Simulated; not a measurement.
**ZrOs single point**

Input file of the program:

```yaml
crystal:
  lattice:
    - [3.30002, 0.0, 0.0]
    - [0.0, 3.30002, 0.0]
    - [0.0, 0.0, 3.30002]
  atoms:
    - { symbol: Zr, position: [0.5, 0.5, 0.5] }
    - { symbol: Os, position: [0.0, 0.0, 0.0] }
  symmetry: { tolerance: 0.0003 }
kpoints:
  mp_grid: { grid: [10, 10, 10], shift: [0, 0, 0] }
  band_path:
    path:
      - [0.0, 0.0, 0.0]
      - [0.0, 0.5, 0.0]
      - [0.5, 0.5, 0.0]
      - [0.0, 0.0, 0.0]
      - [0.5, 0.5, 0.5]
      - [0.0, 0.5, 0.0]
      - [0.5, 0.5, 0.5]
      - [0.5, 0.5, 0.0]
    npoints: 8
magnetization:
  spin_polarized: false
scf:
  occupations: { method: fermi_dirac }
  lower_state_search: "off"
  max_iter: 200
hamiltonian:
  pseudopotentials: { kind: paw }
  xc: pbe
basis:
  ecutwfc: 420
  fft_grid_basis: typed
output:
  forces: true
  stress: true
  eigenvalues: true
  bader: true
  populations: true
  elf: true
  write_potential: true
  volumetric_format: npy
  dos:
    e_range: [-12, 8]
    de: 0.05
    projected: { site_lists: { Os: [Os], Zr: [Zr] } }
checkpoint:
  read: saved_state
```

The saved state is an earlier solution for the same cell, perhaps on another mesh. 

Output (shortened):

```
SCF iter   1: F=—  Δρ=5.72e-3  dr2=1.82e-2
SCF iter   2: F=—  Δρ=2.13e-3  dr2=2.13e-3
SCF iter   3: F=—  Δρ=3.18e-4  dr2=2.36e-5
SCF iter   4: F=—  Δρ=6.13e-5  dr2=4.86e-7
SCF iter   5: F=-15569.4771 eV  Δρ=7.33e-6  dr2=1.51e-8
SCF iter   6: F=-15569.4771 eV  Δρ=6.28e-7  dr2=6.96e-11
Free energy (F): -15569.4771 eV
Harris-Foulkes:  -15569.4771 eV  (|F-HF|=2.00e-11)
Internal energy: -15569.4658 eV  (E = F + TS)
E sigma→0 (E₀):  -15569.4714 eV
Entropy (-TS):   -0.0113 eV (-5.638 meV/atom)
Fermi energy:    19.1235 eV
--- Per-component energies (eV) ---
  E_band       = -203.1086
  E_kinetic    = 896.4134
  E_local      = -1589.3660  (includes V_loc(G=0)·N_el)
  E_nonlocal   = 76.5507
  E_hartree    = 589.1627
  E_xc         = -428.9244
  E_vxc        = -475.6280  (∫ρ·V_xc dr)
  E_paw        = -11965.3354  (= ΣΔE_a)
  E_vpaw       = -289.4042  (= ΣTr[D̂ρ^β])
  E_aug_tail   =  0.0000  (compensation charges beyond the density's cutoff)
  E_ewald      = -3147.9668
  E_smearing   = -0.0113  (= −TS)
--- Stress (GPa, compression-positive) ---
       -3.4820       0.0000       0.0000
        0.0000      -3.4820       0.0000
        0.0000       0.0000      -3.4820
  P = ⅓ Tr σ = -3.4820 GPa (-34.820 kbar)
```

Origin: a database entry at a rescaled volume.

Time and hardware: the run behind this (2 atoms in its input) needed 14 s (wall time) on one thread (processor not recorded). The program was a development build.
